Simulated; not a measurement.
**⁴⁹Ti nuclear quadrupole resonance in Ti3O5**

Cell: a measured structure from the Crystallography Open Database (COD) whose atoms were relaxed with PBE, the cell held.

Space group C2/c (No. 15); a = 10.1150, b = 5.0739, c = 7.1817 Å, β = 112.03°.

```
site  Wyckoff  site symmetry       x       y       z
 Ti1       8f              1  0.8720  0.0111  0.2820
 Ti5       4b             -1  0.5000  0.0000  0.0000
  O7       8f              1  0.6900  0.1630  0.1535
 O11       8f              1  0.5821  0.6586  0.9421
 O15       4e              2  0.5000  0.1881  0.7500
```

One atom of each set is listed; the run and its k-mesh use a cell of 16 atoms with edges of 5.66, 5.66, 7.18 Å.

Method: Kohn–Sham DFT, PBE, plane waves and PAW (field gradients read without the response of the frozen cores, which leaves them typically 4 to 6 % off), scalar-relativistic, 420 eV cutoff, Γ-centred 8×8×5 k-points, Fermi–Dirac smearing 0.05 eV.

⁴⁹Ti: I = 7/2, Q = 247.0 mb (year-2017 value). Static lattice, zero field.

Problem. At which frequencies do the ⁴⁹Ti NQR lines lie?

Solution. For I = 7/2 and η = 0 the lines are |C_Q|/14 times 1, 2 and 3; η shifts the lowest up most. At large η the states mix, and weaker lines appear at sums of the main ones; lines under 5 % of the strongest are left out.

| site | atoms | V_zz (10²¹ V/m²) | C_Q (MHz) | η | line frequencies (MHz) |
| --- | --- | --- | --- | --- | --- |
| Ti1 | 4 | -2.47 | -14.8 | 0.67 | 1.92, 2.11, 3.02, 4.03 |
| Ti5 | 2 | -1.35 | -8.06 | 0.83 | 1.05, 1.34, 1.60 |

Problem. And for ⁴⁷Ti (I = 5/2, Q = 302.0 mb) on Ti1?

Solution. C_Q scales with Q to -18.1 MHz, with lines at 3.80, 5.05 MHz.

The run finds no gap above 0.1 eV (a metal, or nearly one), so the gradients can move by 10 % or more with the k-mesh. Semilocal functionals can leave a metal where correlation in the d or f shell opens a gap in the real compound, and that would change the values at and beside Ti.

Time and hardware: the run behind this (16 atoms in its input) took 3.6 min of wall time on one thread of Intel Xeon Platinum 8375C (Ice Lake), with a peak memory of 1.3 GiB. Command: `dft run input.yaml --threads 1 --pin off --max-ram 3072MiB --backend cpu --events-out ev --progress --plain --runs-dir out`. The host was shared, so the time is rough. The program was a development build.
